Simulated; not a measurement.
# MgO2 (R-3m): notebook

The runs below take MgO2 through band structure, single point, equation of state, with LDA.

Program: an electronic-structure code. These are calculated values, not measurements. Logs are shortened: lines on timing, memory, paths and dates and some standing lists are left out, and cuts for length are marked.

## (1) The structure

The structure is trigonal, space group R-3m (No. 166). The conventional cell has a = 3.210 Å, b = 3.210 Å, c = 10.482 Å, α = 90.00°, β = 90.00°, γ = 120.00°. Around Mg (site symmetry -3m) lie 6 O at 2.11 Å. O (site symmetry 3m) is surrounded by 1 O at 1.49 Å.

The cell comes from a database or a generator and needn't be the stable form of this composition.

## (2) Band structure, LDA

input.yaml reads:

```yaml
crystal:
  lattice:
    - [1.604761016, 0.9265092046, 3.4939788749]
    - [-1.604761016, 0.9265092046, 3.4939788749]
    - [0.0, -1.8530184092, 3.4939788749]
  atoms:
    - { symbol: Mg, position: [0.0, 0.0, 0.0] }
    - { symbol: O, position: [0.571214, 0.571214, 0.571214] }
    - { symbol: O, position: [0.428786, 0.428786, 0.428786] }
hamiltonian:
  xc: lda
  pseudopotentials: { kind: paw }
kpoints:
  mp_grid: { grid: [10, 10, 10] }
  band_path:
    path:
      - [[0.0, 0.0, 0.0], [0.5, 0.0, 0.0], [0.5, 0.2135445148, -0.2135445148]]
      - [[0.7864554852, 0.5, 0.2135445148], [0.5, 0.5, 0.5], [0.0, 0.0, 0.0], [0.3567722574, 0.0, -0.3567722574]]
      - [[0.6432277426, 0.3567722574, 0.0], [0.5, 0.5, 0.0], [0.6432277426, 0.6432277426, 0.2135445148], [0.5, 0.5, 0.5]]
      - [[0.5, 0.0, 0.0], [0.7864554852, 0.3567722574, 0.3567722574]]
    npoints: 14
scf:
  occupations: { method: fermi_dirac, width: 0.05 }
  n_extra_bands: 7
output:
  forces: true
  stress: true
  eigenvalues: true
  fatbands: true
```

Potentials or basis: built-in PAW.

Command:

```sh
$ dft run input.yaml --threads 2 --pin off --max-ram 5632MiB --backend cpu --events-out ev --progress --plain --runs-dir out
```

What it wrote:

```text
Warning: RAYON_NUM_THREADS=2 ignored (pool sized by the plan → 2); use --threads N
scf.n_extra_bands = 7 over 11 filled bands (N_el = 22.0): the run solves 18 bands
Engine: dft, x86_64-unknown-linux-gnu
Pseudopotentials: kind: paw
Pseudopotential: Mg, paw, valence charge 10, recommended cutoff 420 eV (normal), Mg.paw
Pseudopotential: O, paw, valence charge 6, recommended cutoff 420 eV (normal), O.paw
Functional definition: SPW92
  exchange = slater_x
  correlation = pw_c
Crystal: 3 atoms, lattice volume = 31.170 Å³
Basis set: ecut = 420 eV, 617 PW (Γ)
Bands: 18, of which v1, the nominal top of the filled ones, is band 11 counted from 1 (10 counted from 0)
Symmetry: 12 space group operations
Space group: R-3m (ITA 166), of the structure as read, at distance tolerance 3.1e-5 Å
k-points: 116 of 1000
Non-local potential: Mg, projectors of the file, l = 0: 3, l = 1: 2, l = 2: 1
Non-local potential: O, projectors of the file, l = 0: 2, l = 1: 2, l = 2: 1
PAW form: soft (Blöchl's): semilocal exchange-correlation on the pseudo side does not see the compensation charge
PAW frozen core: Mg, regenerated for the run's functional, and the local potential with it (the file was generated under x = pbe(κ = 0.804, μ = 0.2195149727645171), c = pbe(β = 0.06672455060314922))
PAW frozen core: O, regenerated for the run's functional, and the local potential with it (the file was generated under x = pbe(κ = 0.804, μ = 0.2195149727645171), c = pbe(β = 0.06672455060314922))
PAW one-centre angular grid: Mg, 110 points (default); XC on 64 Gauss nodes
PAW one-centre angular grid: O, 110 points (default); XC on 64 Gauss nodes
Initial density: superposition of atomic densities (neutral atoms: chi_scale 0, normalization atom), corrected by the library's trained network
Initial wavefunctions: pseudopotential atomic-orbital guess
Functional: x = slater, c = lda
SCF iter   1: F=—  HF=-3012.130618 eV  |F-HF|=—  |Δ(HF+E_count)|=         —  Δρ=1.69e-2  dr2=8.65e-2  ethr=1.77e-3  ⟨swp⟩=5.4  Hψ=10564  notcnv=0  defer=57
preconditioner: auto → none  [insulator: Δε(μ)=2.161 eV  Ē_g=18.758 eV  σ=0.050 eV  W_gap=1.00  n_scr=14 (ndim 8)  ℏωp=24.9 eV  f_vac=0.038  D(μ)=0.00/eV (n_scr^D=0)  ε∞_Penn≈2.8]
SCF iter   2: F=—  HF=-3012.103485 eV  |F-HF|=—  |Δ(HF+E_count)|=   2.71e-2  Δρ=7.73e-3  dr2=8.62e-3  ethr=3.93e-4  ⟨swp⟩=2.3  Hψ=4169  notcnv=0  defer=230
SCF iter   3: F=—  HF=-3012.100115 eV  |F-HF|=—  |Δ(HF+E_count)|=   3.37e-3  Δρ=1.94e-3  dr2=4.90e-4  ethr=3.92e-5  ⟨swp⟩=2.1  Hψ=3064  notcnv=0  defer=230
SCF iter   4: F=—  HF=-3012.099882 eV  |F-HF|=—  |Δ(HF+E_count)|=   2.33e-4  Δρ=3.55e-4  dr2=1.38e-5  ethr=2.23e-6  ⟨swp⟩=2.0  Hψ=2377  notcnv=0  defer=230
SCF iter   5: F=—  HF=-3012.099880 eV  |F-HF|=—  |Δ(HF+E_count)|=   2.11e-6  Δρ=2.82e-5  dr2=9.32e-8  ethr=6.29e-8  ⟨swp⟩=2.8  Hψ=2671  notcnv=0  defer=230
SCF iter   6: F=-3012.099880 eV  HF=-3012.099880 eV  |F-HF|=1.22e-8  |Δ(HF+E_count)|=   2.70e-8  Δρ=7.38e-6  dr2=1.57e-8  ethr=4.24e-10  ⟨swp⟩=7.0  Hψ=8651  notcnv=0
SCF 1 converged in 6 iterations: F = -3012.099880 eV  dr2 = 1.57e-8
NSCF: frozen V_eff on 130 k-points
SCF converged after 6 iterations
Free energy (F): -3012.099880 eV
Harris-Foulkes:  -3012.099880 eV  (|F-HF|=1.22e-8)
Internal energy: -3012.099880 eV  (E = F + TS)
E sigma→0 (E₀):  -3012.099880 eV
Fermi energy:    7.196838 eV
--- Per-component energies (eV) ---
  E_band       = -359.529408
  E_kinetic    = 423.481058
  E_local      = -2142.629296  (includes V_loc(G=0)·N_el)
  E_nonlocal   = 196.007203
  E_hartree    = 743.845249
  E_xc         = -173.484489
  E_vxc        = -223.503292  (∫ρ·V_xc dr)
  E_paw        = -564.327200  (= ΣΔE_a)
  E_vpaw       = -100.579388  (= ΣTr[D̂ρ^β])
  E_aug_tail   = 0.004991  (compensation charges beyond the density's cutoff)
  E_ewald      = -1495.341718
  E_core_change = 0.344322  (= ΣΔE_core)
  E_smearing   = -0.000000  (= −TS)
  E_closure    = 0.000000  (closes the sum)
  Σ components = -3012.099880   (vs F -3012.099880, Δ=0.00e0)
--- Forces (eV/Å), atoms counted from 1 ---
  atom   1  Mg     0.00000000     0.00000000     0.00000000
  atom   2  O     -0.00000000    -0.00000000    -0.45023023
  atom   3  O     -0.00000000     0.00000000     0.45023023
  max |Σ_I F_I| component: 5.55e-17 eV/Å
--- Stress (GPa, compression-positive) ---
       -8.580261       0.000000       0.000000
        0.000000      -8.580261       0.000000
       -0.000000       0.000000     -13.229091
  P = ⅓ Tr σ = -10.1299 GPa (-101.299 kbar)
--- Band table (eV; the first three rows and the last of 116) ---
  k-point 0: bands = ["-66.6498", "-34.0951", "-34.0690", "-34.0690", "-15.0290", "-8.1906", "-1.7200", "2.7109", "2.7109", "5.2238", "5.2238", "10.3887", "10.7245", "17.8538", "19.6366", "20.5484", "20.5484", "22.2239"]
  k-point 1: bands = ["-66.6496", "-34.0947", "-34.0723", "-34.0697", "-14.9812", "-8.2215", "-1.6450", "2.4226", "2.6765", "5.1505", "5.1768", "10.5396", "10.9530", "17.8945", "19.5587", "19.8083", "20.8201", "21.7812"]
  k-point 2: bands = ["-66.6490", "-34.0936", "-34.0810", "-34.0715", "-14.8529", "-8.3020", "-1.4450", "1.7324", "2.5886", "5.0053", "5.0594", "10.5304", "11.8573", "17.9671", "18.1664", "20.1587", "20.9216", "21.5971"]
  k-point 115: bands = ["-66.6497", "-34.0993", "-34.0691", "-34.0691", "-14.5141", "-9.8869", "1.0673", "2.1884", "2.1884", "6.0331", "6.0331", "8.2197", "10.7517", "15.1629", "19.9043", "19.9043", "22.6964", "22.6964"]
```

Wall time 2.6 s (2 threads of AMD EPYC 7R43 (Zen 3), shared host); peak memory 0.37 GiB.

Results:

* Free energy: -3012.0999 eV
* Pressure: -10.1 GPa
* Largest force: 0.450 eV/Å
* Band gap on the k mesh: 2.19 eV, direct
* Band gap along the path: 2.19 eV, direct

Forces on the atoms (eV/Å):
```
Mg   0.000  0.000  0.000
O    0.000  0.000 -0.450
O    0.000  0.000  0.450
```

Levels at the corners of the path, in eV from the valence-band top:
```tsv
point	band 8	band 9	band 10	band 11	band 12	band 13	band 14	band 15
Γ	-3.32	-3.32	-0.81	-0.81	4.36	4.69	11.82	13.60
L	-6.09	-3.66	-1.27	-1.13	4.04	8.36	9.91	12.25
B1	-5.10	-4.70	-2.09	-0.69	3.71	9.53	9.81	12.24
B	-5.10	-4.70	-2.09	-0.69	3.71	9.53	9.81	12.24
Z	-3.84	-3.84	0.00	0.00	2.19	4.72	9.13	13.87
Γ	-3.32	-3.32	-0.81	-0.81	4.36	4.69	11.82	13.60
X	-5.10	-4.99	-1.84	-0.89	3.80	9.28	10.43	12.17
Q	-5.10	-4.99	-1.84	-0.89	3.80	9.28	10.43	12.17
F	-5.41	-4.34	-2.19	-0.13	3.40	7.53	10.72	12.07
P1	-4.92	-4.20	-2.15	-0.34	3.49	7.85	10.24	11.66
Z	-3.84	-3.84	0.00	0.00	2.19	4.72	9.13	13.87
L	-6.09	-3.66	-1.27	-1.13	4.04	8.36	9.91	12.25
P	-4.92	-4.20	-2.15	-0.34	3.49	7.85	10.24	11.66
```

Caveat: the pressure holds a Pulay correction of +1.1 GPa for the finite cutoff; the PAW data sets come from PBE, with cores solved anew for the run's functional, which leaves a small shift of forces and pressure. Expect the measured gap to be larger: semilocal functionals such as LDA lack the derivative discontinuity.

## (3) Single point, LDA, 9.77 Å³/atom (volume scaled by 0.94)

input.yaml reads:

```yaml
crystal:
  lattice:
    - [1.5720015991, 0.9075955464, 3.42265317]
    - [-1.5720015991, 0.9075955464, 3.42265317]
    - [0.0, -1.8151910928, 3.42265317]
  atoms:
    - { symbol: Mg, position: [0.0, 0.0, 0.0] }
    - { symbol: O, position: [0.571214, 0.571214, 0.571214] }
    - { symbol: O, position: [0.428786, 0.428786, 0.428786] }
hamiltonian:
  xc: lda
  pseudopotentials: { kind: paw }
kpoints:
  mp_grid: { grid: [10, 10, 10] }
scf:
  occupations: { method: fermi_dirac, width: 0.05 }
output:
  forces: true
  stress: true
  eigenvalues: true
```

Potentials or basis: built-in PAW.

Command:

```sh
$ dft run input.yaml --threads 2 --pin off --max-ram 5632MiB --backend cpu --events-out ev --progress --plain --runs-dir out
```

What it wrote:

```text
Warning: RAYON_NUM_THREADS=2 ignored (pool sized by the plan → 2); use --threads N
[... 7 set-up lines as earlier in the session ...]
Crystal: 3 atoms, lattice volume = 29.299 Å³
Basis set: ecut = 420 eV, 563 PW (Γ)
Bands: 15, of which v1, the nominal top of the filled ones, is band 11 counted from 1 (10 counted from 0)
[... 2 set-up lines as earlier in the session ...]
k-points: 116 of 1000
[... 10 set-up lines as earlier in the session ...]
SCF iter   1: F=—  HF=-3012.205612 eV  |F-HF|=—  |Δ(HF+E_count)|=         —  Δρ=1.75e-2  dr2=8.43e-2  ethr=1.77e-3  ⟨swp⟩=5.2  Hψ=9337  notcnv=0
preconditioner: auto → none  [insulator: Δε(μ)=2.558 eV  Ē_g=16.478 eV  σ=0.050 eV  W_gap=1.00  n_scr=8 (ndim 8)  ℏωp=25.7 eV  f_vac=0.033  D(μ)=0.00/eV (n_scr^D=0)  ε∞_Penn≈3.4]
SCF iter   2: F=—  HF=-3012.177988 eV  |F-HF|=—  |Δ(HF+E_count)|=   2.76e-2  Δρ=7.48e-3  dr2=7.01e-3  ethr=3.83e-4  ⟨swp⟩=2.1  Hψ=3703  notcnv=0
SCF iter   3: F=—  HF=-3012.175127 eV  |F-HF|=—  |Δ(HF+E_count)|=   2.86e-3  Δρ=1.98e-3  dr2=4.70e-4  ethr=3.19e-5  ⟨swp⟩=2.0  Hψ=2843  notcnv=0
SCF iter   4: F=—  HF=-3012.174926 eV  |F-HF|=—  |Δ(HF+E_count)|=   2.01e-4  Δρ=4.00e-4  dr2=1.58e-5  ethr=2.13e-6  ⟨swp⟩=2.5  Hψ=2786  notcnv=0
SCF iter   5: F=—  HF=-3012.174923 eV  |F-HF|=—  |Δ(HF+E_count)|=   2.62e-6  Δρ=3.07e-5  dr2=8.31e-8  ethr=7.19e-8  ⟨swp⟩=2.3  Hψ=2554  notcnv=0
SCF iter   6: F=-3012.174923 eV  HF=-3012.174923 eV  |F-HF|=6.82e-9  |Δ(HF+E_count)|=   3.89e-8  Δρ=5.10e-6  dr2=7.45e-9  ethr=3.78e-10  ⟨swp⟩=2.9  Hψ=6554  notcnv=0
SCF 1 converged in 6 iterations: F = -3012.174923 eV  dr2 = 7.45e-9
SCF converged after 6 iterations
Free energy (F): -3012.174923 eV
Harris-Foulkes:  -3012.174923 eV  (|F-HF|=6.82e-9)
Internal energy: -3012.174923 eV  (E = F + TS)
E sigma→0 (E₀):  -3012.174923 eV
Fermi energy:    8.186048 eV
--- Per-component energies (eV) ---
  E_band       = -344.467006
  E_kinetic    = 426.311903
  E_local      = -2097.636950  (includes V_loc(G=0)·N_el)
  E_nonlocal   = 196.289019
  E_hartree    = 727.791221
  E_xc         = -174.313413
  E_vxc        = -224.596079  (∫ρ·V_xc dr)
  E_paw        = -564.462470  (= ΣΔE_a)
  E_vpaw       = -100.420655  (= ΣTr[D̂ρ^β])
  E_aug_tail   = 0.005042  (compensation charges beyond the density's cutoff)
  E_ewald      = -1526.503597
  E_core_change = 0.344322  (= ΣΔE_core)
  E_smearing   = -0.000000  (= −TS)
  E_closure    = 0.000000  (closes the sum)
  Σ components = -3012.174923   (vs F -3012.174923, Δ=0.00e0)
--- Forces (eV/Å), atoms counted from 1 ---
  atom   1  Mg     0.00000000     0.00000000    -0.00000000
  atom   2  O      0.00000000     0.00000000    -0.16359574
  atom   3  O      0.00000000    -0.00000000     0.16359574
  max |Σ_I F_I| component: 5.20e-18 eV/Å
--- Stress (GPa, compression-positive) ---
       -2.454301       0.000000       0.000000
        0.000000      -2.454301      -0.000000
        0.000000      -0.000000      -1.969037
  P = ⅓ Tr σ = -2.2925 GPa (-22.925 kbar)
--- Band table (eV; the first three rows and the last of 116) ---
  k-point 0: bands = ["-65.7114", "-33.1602", "-33.1300", "-33.1300", "-14.8181", "-7.3951", "-1.3667", "3.2595", "3.2595", "5.9341", "5.9341", "11.4110", "11.8531", "19.1800", "20.9563"]
  k-point 1: bands = ["-65.7111", "-33.1596", "-33.1345", "-33.1309", "-14.7646", "-7.4321", "-1.2847", "2.9533", "3.2199", "5.8571", "5.8876", "11.6287", "12.0386", "19.2043", "20.5946"]
  k-point 2: bands = ["-65.7102", "-33.1582", "-33.1460", "-33.1333", "-14.6211", "-7.5282", "-1.0678", "2.2230", "3.1196", "5.7036", "5.7682", "11.6735", "12.9390", "19.0395", "19.4354"]
  k-point 115: bands = ["-65.7112", "-33.1662", "-33.1302", "-33.1302", "-14.2607", "-9.3344", "1.6763", "2.6882", "2.6882", "6.8352", "6.8352", "9.4117", "11.5558", "16.5748", "21.0832"]
```

Run time: 1.3 s. Hardware: 2 threads of AMD EPYC 7R43 (Zen 3), shared host; peak memory 0.37 GiB.

Results:

- Free energy: -3012.1749 eV
- Pressure: -2.3 GPa
- Largest force: 0.164 eV/Å
- Band gap on the k mesh: 2.58 eV, direct

Caveat: the pressure holds a Pulay correction of +1.1 GPa for the finite cutoff; the PAW data sets come from PBE, with cores solved anew for the run's functional, which leaves a small shift of forces and pressure.

## (4) Single point, LDA, 9.97 Å³/atom (volume scaled by 0.96)

Edit input.yaml of step 3 so:

```diff
@@ -2,5 +2,5 @@
   lattice:
-    - [1.5720015991, 0.9075955464, 3.42265317]
-    - [-1.5720015991, 0.9075955464, 3.42265317]
-    - [0.0, -1.8151910928, 3.42265317]
+    - [1.5830723976, 0.9139872749, 3.4467571555]
+    - [-1.5830723976, 0.9139872749, 3.4467571555]
+    - [0.0, -1.8279745499, 3.4467571555]
   atoms:
@@ -20 +20,5 @@
   eigenvalues: true
+  write_density: true
+  write_potential: true
+  elf: true
+  volumetric_format: npy
```

Command:

```sh
$ dft run input.yaml --threads 2 --pin off --max-ram 5632MiB --backend cpu --events-out ev --progress --plain --runs-dir out
```

Run time: 1.6 s. Hardware: 2 threads of AMD EPYC 7R43 (Zen 3), shared host; peak memory 0.39 GiB.

Results (log left out):

```yaml
Free_energy: -3012.1602 eV
Pressure: -5.2 GPa
Largest_force: 0.266 eV/Å
Band_gap_on_the_k_mesh: 2.44 eV, direct
```

Caveat: the pressure holds a Pulay correction of +1.1 GPa for the finite cutoff; the PAW data sets come from PBE, with cores solved anew for the run's functional, which leaves a small shift of forces and pressure.

## (5) Single point, LDA, 10.18 Å³/atom (volume scaled by 0.98)

input.yaml reads:

```yaml
crystal:
  lattice:
    - [1.5939904833, 0.9202908347, 3.4705286457]
    - [-1.5939904833, 0.9202908347, 3.4705286457]
    - [0.0, -1.8405816693, 3.4705286457]
  atoms:
    - { symbol: Mg, position: [0.0, 0.0, 0.0] }
    - { symbol: O, position: [0.571214, 0.571214, 0.571214] }
    - { symbol: O, position: [0.428786, 0.428786, 0.428786] }
hamiltonian:
  xc: lda
  pseudopotentials: { kind: paw }
kpoints:
  mp_grid: { grid: [10, 10, 10] }
scf:
  occupations: { method: fermi_dirac, width: 0.05 }
output:
  forces: true
  stress: true
  eigenvalues: true
```

Command:

```sh
$ dft run input.yaml --threads 2 --pin off --max-ram 5632MiB --backend cpu --events-out ev --progress --plain --runs-dir out
```

It took 1.2 s on 2 threads of AMD EPYC 7R43 (Zen 3), shared host; peak memory 0.38 GiB.

It converged, with:

```
Free energy            : -3012.1348 eV
Pressure               : -7.8 GPa
Largest force          : 0.362 eV/Å
Band gap on the k mesh : 2.31 eV, direct
```

Caveat: the pressure holds a Pulay correction of +1.1 GPa for the finite cutoff; the PAW data sets come from PBE, with cores solved anew for the run's functional, which leaves a small shift of forces and pressure.

## (6) Single point, LDA, 10.39 Å³/atom

Edit input.yaml of step 5 so:

```diff
@@ -2,5 +2,5 @@
   lattice:
-    - [1.5939904833, 0.9202908347, 3.4705286457]
-    - [-1.5939904833, 0.9202908347, 3.4705286457]
-    - [0.0, -1.8405816693, 3.4705286457]
+    - [1.604761016, 0.9265092046, 3.4939788749]
+    - [-1.604761016, 0.9265092046, 3.4939788749]
+    - [0.0, -1.8530184092, 3.4939788749]
   atoms:
```

Potentials or basis: built-in PAW.

Command:

```sh
$ dft run input.yaml --threads 2 --pin off --max-ram 5632MiB --backend cpu --events-out ev --progress --plain --runs-dir out
```

It took 1.3 s on 2 threads of AMD EPYC 7R43 (Zen 3), shared host; peak memory 0.37 GiB.

It converged, with:

```yaml
Free_energy: -3012.0999 eV
Pressure: -10.1 GPa
Largest_force: 0.450 eV/Å
Band_gap_on_the_k_mesh: 2.19 eV, direct
```

Caveat: the pressure holds a Pulay correction of +1.1 GPa for the finite cutoff; the PAW data sets come from PBE, with cores solved anew for the run's functional, which leaves a small shift of forces and pressure.

## (7) Single point, LDA, 10.60 Å³/atom (volume scaled by 1.02)

Edit input.yaml of step 6 so:

```diff
@@ -2,5 +2,5 @@
   lattice:
-    - [1.604761016, 0.9265092046, 3.4939788749]
-    - [-1.604761016, 0.9265092046, 3.4939788749]
-    - [0.0, -1.8530184092, 3.4939788749]
+    - [1.6153888821, 0.932645206, 3.5171184822]
+    - [-1.6153888821, 0.932645206, 3.5171184822]
+    - [0.0, -1.8652904119, 3.5171184822]
   atoms:
```

Command:

```sh
$ dft run input.yaml --threads 2 --pin off --max-ram 5632MiB --backend cpu --events-out ev --progress --plain --runs-dir out
```

Wall time 1.2 s (2 threads of AMD EPYC 7R43 (Zen 3), shared host); peak memory 0.38 GiB.

Results (log left out):

* Free energy: -3012.0563 eV
* Pressure: -12.2 GPa
* Largest force: 0.532 eV/Å
* Band gap on the k mesh: 2.07 eV, direct

Caveat: the pressure holds a Pulay correction of +1.1 GPa for the finite cutoff; the PAW data sets come from PBE, with cores solved anew for the run's functional, which leaves a small shift of forces and pressure.

## (8) Single point, LDA, 10.81 Å³/atom (volume scaled by 1.04)

Edit input.yaml of step 7 so:

```diff
@@ -2,5 +2,5 @@
   lattice:
-    - [1.6153888821, 0.932645206, 3.5171184822]
-    - [-1.6153888821, 0.932645206, 3.5171184822]
-    - [0.0, -1.8652904119, 3.5171184822]
+    - [1.6258787142, 0.9387015134, 3.5399575539]
+    - [-1.6258787142, 0.9387015134, 3.5399575539]
+    - [0.0, -1.8774030267, 3.5399575539]
   atoms:
```

Command:

```sh
$ dft run input.yaml --threads 2 --pin off --max-ram 5632MiB --backend cpu --events-out ev --progress --plain --runs-dir out
```

Run time: 1.3 s. Hardware: 2 threads of AMD EPYC 7R43 (Zen 3), shared host; peak memory 0.37 GiB.

Results (log left out):

```yaml
Free_energy: -3012.0052 eV
Pressure: -14.1 GPa
Largest_force: 0.608 eV/Å
Band_gap_on_the_k_mesh: 1.95 eV, direct
```

Caveat: the pressure holds a Pulay correction of +1.1 GPa for the finite cutoff; the PAW data sets come from PBE, with cores solved anew for the run's functional, which leaves a small shift of forces and pressure.

## (9) Single point, LDA, 11.01 Å³/atom (volume scaled by 1.06)

Edit input.yaml of step 8 so:

```diff
@@ -2,5 +2,5 @@
   lattice:
-    - [1.6258787142, 0.9387015134, 3.5399575539]
-    - [-1.6258787142, 0.9387015134, 3.5399575539]
-    - [0.0, -1.8774030267, 3.5399575539]
+    - [1.6362349088, 0.9446806651, 3.5625056621]
+    - [-1.6362349088, 0.9446806651, 3.5625056621]
+    - [0.0, -1.8893613302, 3.5625056621]
   atoms:
@@ -20 +20,5 @@
   eigenvalues: true
+  write_density: true
+  write_potential: true
+  elf: true
+  volumetric_format: npy
```

Potentials or basis: built-in PAW.

Command:

```sh
$ dft run input.yaml --threads 2 --pin off --max-ram 5632MiB --backend cpu --events-out ev --progress --plain --runs-dir out
```

It took 1.8 s on 2 threads of AMD EPYC 7R43 (Zen 3), shared host; peak memory 0.35 GiB.

Results (log left out):

```
Free energy            : -3011.9472 eV
Pressure               : -15.7 GPa
Largest force          : 0.679 eV/Å
Band gap on the k mesh : 1.85 eV, direct
```

Caveat: the pressure holds a Pulay correction of +1.0 GPa for the finite cutoff; the PAW data sets come from PBE, with cores solved anew for the run's functional, which leaves a small shift of forces and pressure.

## (10) Equation of state, LDA

Potentials or basis: built-in PAW.

No new run: the results of the series are fitted here.

Results:

```yaml
Equilibrium_volume: "9.62 Å³/atom (rough: see the caveat)"
Bulk_modulus_at_fixed_shape_and_positions: 154 GPa (rough)
```

Energy against volume, from the lowest point:
| volume (Å³/atom) | energy (meV/atom) |
| --- | --- |
| 9.766 | 0.00 |
| 9.974 | 4.90 |
| 10.182 | 13.39 |
| 10.390 | 25.01 |
| 10.598 | 39.54 |
| 10.805 | 56.58 |
| 11.013 | 75.91 |

Caveat: the minimum lies near or beyond the end of the volumes run; the cell was scaled at fixed shape and fractional positions, which overstates the stiffness of a crystal with free parameters, most of all of layers and chains.
